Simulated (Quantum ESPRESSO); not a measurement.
# Ag (P6_3/mmc) in Quantum ESPRESSO: equation of state

How stiff is Ag in PBEsol, and what volume does it want? The cell is scaled to several volumes.

All numbers are computed with Quantum ESPRESSO 7.5; they aren't measurements. Logs are shortened: lines on timing, memory, paths and dates and some standing lists are left out, and cuts for length are marked.

### 1 The crystal as given

The structure is hexagonal, space group P6_3/mmc (No. 194). The conventional cell has a = 2.930 Å, b = 2.930 Å, c = 4.790 Å, α = 90.00°, β = 90.00°, γ = 120.00°. Around Ag (site symmetry -6m2) lie 12 Ag at 2.93 Å.

This isn't the form of Ag at room conditions, which is fcc.

### 2 Single point, PBEsol, 16.74 Å³/atom

Input file pw.in:

```
&CONTROL
  calculation = 'scf'
  prefix = 'pwscf'
  outdir = './tmp'
  pseudo_dir = './pseudo'
  tprnfor = .true.
  tstress = .true.
  disk_io = 'nowf'
/
&SYSTEM
  ibrav = 0
  nat = 2
  ntyp = 1
  ecutwfc = 56
  ecutrho = 448
  nbnd = 27
  occupations = 'smearing'
  smearing = 'fd'
  degauss = 0.00367493
/
&ELECTRONS
  conv_thr = 4d-10
  electron_maxstep = 120
  mixing_beta = 0.5
/
ATOMIC_SPECIES
Ag   107.8682 ag_pbesol_v1.4.uspp.F.UPF
CELL_PARAMETERS angstrom
   2.8701872985    0.0000000000    0.0000000000
  -1.4350936493    2.4856551142    0.0000000000
   0.0000000000    0.0000000000    4.6922174607
ATOMIC_POSITIONS crystal
Ag     0.6666666667    0.3333333333    0.7500000000
Ag     0.3333333333    0.6666666667    0.2500000000
K_POINTS automatic
10 10 6 0 0 0
```

Potentials or basis: GBRV 1.5 PBEsol.

The run is started by

```sh
> OMP_NUM_THREADS=1 mpirun -n 2 pw.x -nk 2 -in pw.in > pw.out
```

pw.out:

```text
This program is part of the open-source Quantum ESPRESSO suite
     for quantum simulation of materials; please cite
[... 6 lines left out ...]
     using ibrav=0 with symmetry is DISCOURAGED, use correct ibrav instead

     K-points division:     npool     =       2
     Subspace diagonalization in iterative solution of the eigenvalue problem:
     a serial algorithm will be used

     G-vector sticks info
     --------------------
     sticks:   dense  smooth     PW     G-vecs:    dense   smooth      PW
     Sum         913     451    139                36071    12793    2177

     Using Slab Decomposition

     bravais-lattice index     =            0
     lattice parameter (alat)  =       5.4239  a.u.
     unit-cell volume          =     225.9050 (a.u.)^3
     number of atoms/cell      =            2
     number of atomic types    =            1
     number of electrons       =        38.00
     number of Kohn-Sham states=           27
     kinetic-energy cutoff     =      56.0000  Ry
     charge density cutoff     =     448.0000  Ry
     scf convergence threshold =      4.0E-10
     mixing beta               =       0.5000
     number of iterations used =            8  plain     mixing
     Exchange-correlation= SLA  PW   PSX  PSC
                           (   1   4  10   8   0   0   0)

     celldm(1)=   5.423868  celldm(2)=   0.000000  celldm(3)=   0.000000
     celldm(4)=   0.000000  celldm(5)=   0.000000  celldm(6)=   0.000000

     crystal axes: (cart. coord. in units of alat)
               a(1) = (   1.000000   0.000000   0.000000 )
               a(2) = (  -0.500000   0.866025   0.000000 )
               a(3) = (   0.000000   0.000000   1.634812 )

     reciprocal axes: (cart. coord. in units 2 pi/alat)
               b(1) = (  1.000000  0.577350 -0.000000 )
               b(2) = (  0.000000  1.154701  0.000000 )
               b(3) = (  0.000000 -0.000000  0.611691 )

     PseudoPot. # 1 for Ag read from file:
     ag_pbesol_v1.4.uspp.F.UPF
     Pseudo is Ultrasoft + core correction, Zval = 19.0
     Generated by new atomic code, or converted to UPF format
     Using radial grid of  887 points,  6 beta functions with:
                l(1) =   0
                l(2) =   0
                l(3) =   1
                l(4) =   1
                l(5) =   2
                l(6) =   2
     Q(r) pseudized with  6 coefficients,  rinner =    1.300   1.300   1.300
                                                       1.300   1.300

     atomic species   valence    mass     pseudopotential
     Ag               19.00   107.86820     Ag( 1.00)

     24 Sym. Ops., with inversion, found (12 have fractional translation)

   Cartesian axes

     site n.     atom                  positions (alat units)
         1        Ag     tau(   1) = (   0.5000000   0.2886751   1.2261092  )
         2        Ag     tau(   2) = (  -0.0000000   0.5773503   0.4087031  )

     number of k points=    56  Fermi-Dirac smearing, width (Ry)=  0.0037
                       cart. coord. in units 2pi/alat
        k(    1) = (   0.0000000   0.0000000   0.0000000), wk =   0.0033333
        k(    2) = (   0.0000000   0.0000000   0.1019485), wk =   0.0066667
        k(    3) = (   0.0000000   0.0000000   0.2038970), wk =   0.0066667
        k(    4) = (   0.0000000   0.0000000  -0.3058455), wk =   0.0033333
        k(    5) = (   0.0000000   0.1154701   0.0000000), wk =   0.0200000
        k(    6) = (   0.0000000   0.1154701   0.1019485), wk =   0.0400000
[... 48 lines left out ...]
        k(   55) = (   0.3000000   0.5196152   0.2038970), wk =   0.0400000
        k(   56) = (   0.3000000   0.5196152  -0.3058455), wk =   0.0200000

     Dense  grid:    36071 G-vectors     FFT dimensions: (  40,  40,  60)

     Smooth grid:    12793 G-vectors     FFT dimensions: (  25,  25,  48)

     Initial potential from superposition of free atoms

     starting charge      36.9999, renormalised to      38.0000
     Starting wfcs are   26 randomized atomic wfcs +    1 random wfcs

     Self-consistent Calculation

     iteration #  1     ecut=    56.00 Ry     beta= 0.50
     Davidson diagonalization with overlap
     ethr =  1.00E-02,  avg # of iterations =  4.8

     total energy              =    -590.26587929 Ry
     estimated scf accuracy    <       2.39181883 Ry

     iteration #  2     ecut=    56.00 Ry     beta= 0.50
     Davidson diagonalization with overlap
     ethr =  6.29E-03,  avg # of iterations =  2.0

     total energy              =    -591.02200554 Ry
     estimated scf accuracy    <       0.46588388 Ry

     iteration #  3     ecut=    56.00 Ry     beta= 0.50
     Davidson diagonalization with overlap
     ethr =  1.23E-03,  avg # of iterations =  2.1

     total energy              =    -591.10291927 Ry
     estimated scf accuracy    <       0.00270497 Ry

     iteration #  4     ecut=    56.00 Ry     beta= 0.50
     Davidson diagonalization with overlap
     ethr =  7.12E-06,  avg # of iterations =  3.3

     total energy              =    -591.10371639 Ry
     estimated scf accuracy    <       0.00058569 Ry

     iteration #  5     ecut=    56.00 Ry     beta= 0.50
     Davidson diagonalization with overlap
     ethr =  1.54E-06,  avg # of iterations =  2.1
[... 8 lines left out ...]
     total energy              =    -591.10386742 Ry
     estimated scf accuracy    <       0.00000093 Ry

     iteration #  7     ecut=    56.00 Ry     beta= 0.50
     Davidson diagonalization with overlap
     ethr =  2.46E-09,  avg # of iterations =  2.0

     total energy              =    -591.10386762 Ry
     estimated scf accuracy    <          3.3E-09 Ry

     iteration #  8     ecut=    56.00 Ry     beta= 0.50
     Davidson diagonalization with overlap
     ethr =  8.57E-12,  avg # of iterations =  2.0

     total energy              =    -591.10386762 Ry
     estimated scf accuracy    <          3.0E-09 Ry

     iteration #  9     ecut=    56.00 Ry     beta= 0.50
     Davidson diagonalization with overlap
     ethr =  7.79E-12,  avg # of iterations =  2.0

     End of self-consistent calculation

          k = 0.0000 0.0000 0.0000 (  1641 PWs)   bands (ev):

   -74.3058 -74.2867 -37.8886 -37.7347 -37.7347 -37.7120 -37.7082 -37.7082
     9.6187  11.1002  12.7795  12.8842  12.8842  13.1346  13.1346  13.5050
    13.5050  14.5634  14.5634  17.0751  21.2763  33.5316  35.5248  35.8344
    36.1776  36.1776  38.4642

          k = 0.0000 0.0000 0.1019 (  1617 PWs)   bands (ev):

   -74.3045 -74.2880 -37.8769 -37.7329 -37.7329 -37.7238 -37.7099 -37.7099
     9.8378  11.1429  12.7347  12.8306  12.8306  13.0757  13.0757  13.6499
    13.6499  14.5400  14.5400  15.9238  22.7970  33.2474  35.0311  35.3624
    36.2215  36.2215  38.2391

          k = 0.0000 0.0000 0.2039 (  1605 PWs)   bands (ev):

   -74.3010 -74.2915 -37.8447 -37.7563 -37.7280 -37.7280 -37.7148 -37.7148
    10.4306  11.2139  12.6804  12.7837  12.7837  12.9439  12.9439  13.9443
    13.9443  14.1883  14.4414  14.4414  25.6622  31.8637  33.9154  34.5223
    36.4454  36.4454  37.6455

          k = 0.0000 0.0000-0.3058 (  1594 PWs)   bands (ev):

   -74.2962 -74.2962 -37.8006 -37.8006 -37.7214 -37.7214 -37.7214 -37.7214
    11.0567  11.0567  12.8256  12.8256  12.8256  12.8256  12.9918  12.9918
    14.2354  14.2354  14.2354  14.2354  28.8688  28.8688  33.9239  33.9239
    36.9514  36.9514  36.9514

          k = 0.0000 0.1155 0.0000 (  1603 PWs)   bands (ev):
[... 90 lines left out ...]
          k = 0.0000 0.4619 0.1019 (  1594 PWs)   bands (ev):

   -74.2883 -74.2810 -37.8653 -37.8393 -37.8081 -37.7697 -37.7464 -37.7351
    11.2521  11.3740  12.0296  12.5445  12.9438  13.3087  14.1726  14.4772
    14.5510  14.7417  15.8282  20.4871  22.7384  25.3019  27.9713  29.2607
    31.2024  34.1768  34.9210

          k = 0.0000 0.4619 0.2039 (  1598 PWs)   bands (ev):

   -74.2867 -74.2825 -37.8722 -37.8550 -37.7825 -37.7624 -37.7493 -37.7424
    11.1788  11.4736  12.0002  12.1630  13.2305  13.6950  14.1142  14.5828
    14.6225  14.7002  16.0913  18.7037  23.1385  25.0668  29.2284  30.3047
    32.4797  33.6569  34.4225

          k = 0.0000 0.4619-0.3058 (  1592 PWs)   bands (ev):

   -74.2846 -74.2846 -37.8682 -37.8682 -37.7613 -37.7613 -37.7524 -37.7524
    11.3224  11.3224  11.9986  11.9986  13.6516  13.6516  14.2942  14.2942
    14.6414  14.6414  17.1503  17.1503  23.9854  23.9854  31.5001  31.5001
    31.8430  31.8430  34.6531

          k = 0.0000-0.5774 0.0000 (  1586 PWs)   bands (ev):

   -74.2866 -74.2803 -37.8692 -37.8440 -37.8132 -37.7762 -37.7552 -37.7350
    11.1839  11.5247  11.5459  12.7860  13.1157  13.3292  13.7728  14.7064
    14.7616  14.8515  17.6838  19.1904  24.5577  24.8087  27.1503  28.1304
    28.3913  33.7347  34.9975

          k = 0.0000-0.5774 0.1019 (  1588 PWs)   bands (ev):

   -74.2861 -74.2807 -37.8759 -37.8517 -37.8010 -37.7734 -37.7531 -37.7378
    11.1992  11.2486  11.9445  12.5410  12.8941  13.4157  14.3592  14.5653
    14.7501  14.8441  17.6558  19.1174  23.7599  23.8187  28.6460  28.7762
    29.0950  33.8738  34.9320

          k = 0.0000-0.5774 0.2039 (  1596 PWs)   bands (ev):

   -74.2850 -74.2818 -37.8827 -37.8673 -37.7789 -37.7659 -37.7526 -37.7454
    11.0946  11.3676  11.9639  12.0776  13.2018  13.8461  14.1591  14.7680
    14.7991  14.8237  17.7675  18.8381  22.6578  22.7554  29.8461  30.8191
    30.8963  33.2087  34.2472

          k = 0.0000-0.5774-0.3058 (  1600 PWs)   bands (ev):

   -74.2834 -74.2834 -37.8798 -37.8798 -37.7609 -37.7609 -37.7557 -37.7557
    11.2318  11.2318  11.9250  11.9250  13.6561  13.6561  14.5017  14.5017
    14.7957  14.7957  18.2861  18.2861  22.2913  22.2913  31.4032  31.4032
    31.9337  31.9337  34.7052

          k = 0.1000 0.1732 0.0000 (  1617 PWs)   bands (ev):

   -74.3011 -74.2845 -37.8730 -37.7681 -37.7543 -37.7376 -37.7189 -37.7170
    10.4190  11.5274  12.4388  12.9904  13.0228  13.1809  13.1913  13.3574
    13.6062  13.7455  14.6358  19.0856  21.4722  30.8263  30.9196  35.5357
    35.6851  35.9313  36.6936

          k = 0.1000 0.1732 0.1019 (  1611 PWs)   bands (ev):

   -74.3000 -74.2856 -37.8643 -37.7650 -37.7567 -37.7420 -37.7220 -37.7190
    10.6068  11.5962  12.4662  12.7765  12.8907  13.1264  13.3337  13.4398
    13.6435  13.7950  14.5979  17.6712  23.2946  30.9901  31.1324  34.4663
    34.6428  36.4103  36.6232

          k = 0.1000 0.1732 0.2039 (  1611 PWs)   bands (ev):

   -74.2969 -74.2886 -37.8406 -37.7762 -37.7564 -37.7419 -37.7297 -37.7245
    11.1125  11.7631  12.4727  12.5543  12.6126  13.1181  13.2092  13.3562
    13.9723  14.0672  14.4798  15.9820  26.2318  31.4505  31.7532  32.6791
    33.2270  34.1175  36.5333

          k = 0.1000 0.1732-0.3058 (  1592 PWs)   bands (ev):

   -74.2928 -74.2928 -37.8081 -37.8081 -37.7455 -37.7455 -37.7311 -37.7311
    11.6904  11.6904  12.3200  12.3200  12.8474  12.8474  13.2259  13.2259
    14.2206  14.2206  14.8259  14.8259  29.4581  29.4581  32.2046  32.2046
    32.7693  32.7693  36.9256
[... 176 lines left out ...]
          k = 0.3000 0.5196 0.1019 (  1595 PWs)   bands (ev):

   -74.2831 -74.2810 -37.8436 -37.8369 -37.8179 -37.7909 -37.7758 -37.7612
    11.6842  12.0322  12.1445  12.4369  12.8764  12.9569  13.5255  14.2990
    14.3497  14.6413  19.3760  21.6664  22.1483  24.4686  26.7724  26.9559
    29.4581  31.3588  31.5995

          k = 0.3000 0.5196 0.2039 (  1594 PWs)   bands (ev):

   -74.2827 -74.2814 -37.8511 -37.8492 -37.8203 -37.7990 -37.7573 -37.7491
    11.8102  11.9358  12.2510  12.3986  12.8332  13.0800  13.5070  13.8743
    14.4730  14.6946  19.9157  21.6263  22.9379  23.3907  25.2326  25.4450
    31.6940  33.5695  33.9365

          k = 0.3000 0.5196-0.3058 (  1582 PWs)   bands (ev):

   -74.2820 -74.2820 -37.8552 -37.8552 -37.8106 -37.8106 -37.7471 -37.7471
    11.8648  11.8648  12.3979  12.3979  12.9404  12.9404  13.5701  13.5701
    14.6386  14.6386  20.7619  20.7619  23.8380  23.8380  24.1734  24.1734
    33.8328  33.8328  36.3932

     the Fermi energy is    17.5863 ev

!    total energy              =    -591.10386762 Ry
     estimated scf accuracy    <          4.5E-11 Ry
     smearing contrib. (-TS)   =      -0.00044235 Ry
     internal energy E=F+TS    =    -591.10342528 Ry

     The total energy is F=E-TS. E is the sum of the following terms:
     one-electron contribution =    -243.94820806 Ry
     hartree contribution      =     141.64978205 Ry
     xc contribution           =     -57.42388124 Ry
     ewald contribution        =    -431.38111802 Ry

     convergence has been achieved in   9 iterations

     Forces acting on atoms (cartesian axes, Ry/au):

     atom    1 type  1   force =    -0.00000000   -0.00000000    0.00000000
     atom    2 type  1   force =     0.00000000   -0.00000000    0.00000000

     Total force =     0.000000     Total SCF correction =     0.000000

     Computing stress (Cartesian axis) and pressure

          total   stress  (Ry/bohr**3)                   (kbar)     P=       -3.45
  -0.00000860  -0.00000000   0.00000000           -1.26       -0.00        0.00
  -0.00000000  -0.00000860   0.00000000           -0.00       -1.26        0.00
   0.00000000   0.00000000  -0.00005320            0.00        0.00       -7.83

=------------------------------------------------------------------------------=
   JOB DONE.
=------------------------------------------------------------------------------=
```

Run time: 14 s. Hardware: 2 MPI ranks of Arm Neoverse V2, shared host; peak memory 0.26 GiB.

Results:

* Free energy: -8042.3778 eV
* Pressure: -0.3 GPa
* Band gap on the k mesh: none (metal or under the smearing width)

### 3 Single point, PBEsol, 17.09 Å³/atom

pw.in: that of step 2 with these lines changed.

```diff
@@ -28,5 +28,5 @@
 CELL_PARAMETERS angstrom
-   2.8701872985    0.0000000000    0.0000000000
-  -1.4350936493    2.4856551142    0.0000000000
-   0.0000000000    0.0000000000    4.6922174607
+   2.8904005511    0.0000000000    0.0000000000
+  -1.4452002756    2.5031603044    0.0000000000
+   0.0000000000    0.0000000000    4.7252623344
 ATOMIC_POSITIONS crystal
```

Potentials or basis: GBRV 1.5 PBEsol.

The run is started by

```sh
> OMP_NUM_THREADS=1 mpirun -n 2 pw.x -nk 2 -in pw.in > pw.out
```

Run time: 15 s. Hardware: 2 MPI ranks of Arm Neoverse V2, shared host; peak memory 0.26 GiB.

It converged, with:

```
Free energy            : -8042.3733 eV
Pressure               : -2.7 GPa
Band gap on the k mesh : none (metal or under the smearing width)
```

### 4 Single point, PBEsol, 17.45 Å³/atom

pw.in: that of step 3 with these lines changed.

```diff
@@ -28,5 +28,5 @@
 CELL_PARAMETERS angstrom
-   2.8904005511    0.0000000000    0.0000000000
-  -1.4452002756    2.5031603044    0.0000000000
-   0.0000000000    0.0000000000    4.7252623344
+   2.9103349780    0.0000000000    0.0000000000
+  -1.4551674890    2.5204240244    0.0000000000
+   0.0000000000    0.0000000000    4.7578513803
 ATOMIC_POSITIONS crystal
```

The run is started by

```sh
> OMP_NUM_THREADS=1 mpirun -n 2 pw.x -nk 2 -in pw.in > pw.out
```

Wall time 19 s (2 MPI ranks of Arm Neoverse V2, shared host); peak memory 0.26 GiB.

The run converged. Its results:

- Free energy: -8042.3591 eV
- Pressure: -4.7 GPa
- Band gap on the k mesh: none (metal or under the smearing width)

### 5 Single point, PBEsol, 17.81 Å³/atom

pw.in: that of step 4 with these lines changed.

```diff
@@ -28,5 +28,5 @@
 CELL_PARAMETERS angstrom
-   2.9103349780    0.0000000000    0.0000000000
-  -1.4551674890    2.5204240244    0.0000000000
-   0.0000000000    0.0000000000    4.7578513803
+   2.9300000000    0.0000000000    0.0000000000
+  -1.4650000000    2.5374544331    0.0000000000
+   0.0000000000    0.0000000000    4.7900000000
 ATOMIC_POSITIONS crystal
```

The run is started by

```sh
> OMP_NUM_THREADS=1 mpirun -n 2 pw.x -nk 2 -in pw.in > pw.out
```

Wall time 19 s (2 MPI ranks of Arm Neoverse V2, shared host); peak memory 0.26 GiB.

The run converged. Its results:

| Property | Result |
| --- | --- |
| Free energy | -8042.3365 eV |
| Pressure | -6.5 GPa |
| Band gap on the k mesh | none (metal or under the smearing width) |

### 6 Single point, PBEsol, 18.16 Å³/atom

pw.in: that of step 5 with these lines changed.

```diff
@@ -28,5 +28,5 @@
 CELL_PARAMETERS angstrom
-   2.9300000000    0.0000000000    0.0000000000
-  -1.4650000000    2.5374544331    0.0000000000
-   0.0000000000    0.0000000000    4.7900000000
+   2.9494045390    0.0000000000    0.0000000000
+  -1.4747022695    2.5542592568    0.0000000000
+   0.0000000000    0.0000000000    4.8217227788
 ATOMIC_POSITIONS crystal
```

Potentials or basis: GBRV 1.5 PBEsol.

The run is started by

```sh
> OMP_NUM_THREADS=1 mpirun -n 2 pw.x -nk 2 -in pw.in > pw.out
```

Wall time 19 s (2 MPI ranks of Arm Neoverse V2, shared host); peak memory 0.26 GiB.

The run converged. Its results:

```yaml
Free_energy: -8042.3065 eV
Pressure: -8.0 GPa
Band_gap_on_the_k_mesh: none (metal or under the smearing width)
```

### 7 Single point, PBEsol, 18.52 Å³/atom

pw.in: that of step 6 with these lines changed.

```diff
@@ -28,5 +28,5 @@
 CELL_PARAMETERS angstrom
-   2.9494045390    0.0000000000    0.0000000000
-  -1.4747022695    2.5542592568    0.0000000000
-   0.0000000000    0.0000000000    4.8217227788
+   2.9685570532    0.0000000000    0.0000000000
+  -1.4842785266    2.5708458207    0.0000000000
+   0.0000000000    0.0000000000    4.8530335443
 ATOMIC_POSITIONS crystal
```

The run is started by

```sh
> OMP_NUM_THREADS=1 mpirun -n 2 pw.x -nk 2 -in pw.in > pw.out
```

Wall time 19 s (2 MPI ranks of Arm Neoverse V2, shared host); peak memory 0.28 GiB.

The run converged. Its results:

| Item | Value |
| --- | --- |
| Free energy | -8042.2703 eV |
| Pressure | -9.3 GPa |
| Band gap on the k mesh | none (metal or under the smearing width) |

### 8 Single point, PBEsol, 18.87 Å³/atom

pw.in: that of step 7 with these lines changed.

```diff
@@ -28,5 +28,5 @@
 CELL_PARAMETERS angstrom
-   2.9685570532    0.0000000000    0.0000000000
-  -1.4842785266    2.5708458207    0.0000000000
-   0.0000000000    0.0000000000    4.8530335443
+   2.9874655697    0.0000000000    0.0000000000
+  -1.4937327848    2.5872210763    0.0000000000
+   0.0000000000    0.0000000000    4.8839454194
 ATOMIC_POSITIONS crystal
```

The run is started by

```sh
> OMP_NUM_THREADS=1 mpirun -n 2 pw.x -nk 2 -in pw.in > pw.out
```

It took 20 s on 2 MPI ranks of Arm Neoverse V2, shared host; peak memory 0.28 GiB.

Results (log left out):

- Free energy: -8042.2285 eV
- Pressure: -10.4 GPa
- Band gap on the k mesh: none (metal or under the smearing width)

### 9 Equation of state, PBEsol

Potentials or basis: GBRV 1.5 PBEsol.

No new run: the results of the series are fitted here.

What came out:

```
Equilibrium volume                        : 16.76 Å³/atom (rough: see the caveat)
Bulk modulus at fixed shape and positions : 117 GPa (rough)
```

Energy against volume, from the lowest point:
| volume (Å³/atom) | energy (meV/atom) |
| --- | --- |
| 16.738 | 0.00 |
| 17.094 | 2.27 |
| 17.450 | 9.36 |
| 17.806 | 20.68 |
| 18.162 | 35.67 |
| 18.518 | 53.79 |
| 18.875 | 74.64 |

Caveat: the minimum lies near or beyond the end of the volumes run; the cell was scaled at fixed shape and fractional positions, which overstates the stiffness of a crystal with free parameters, most of all of layers and chains.
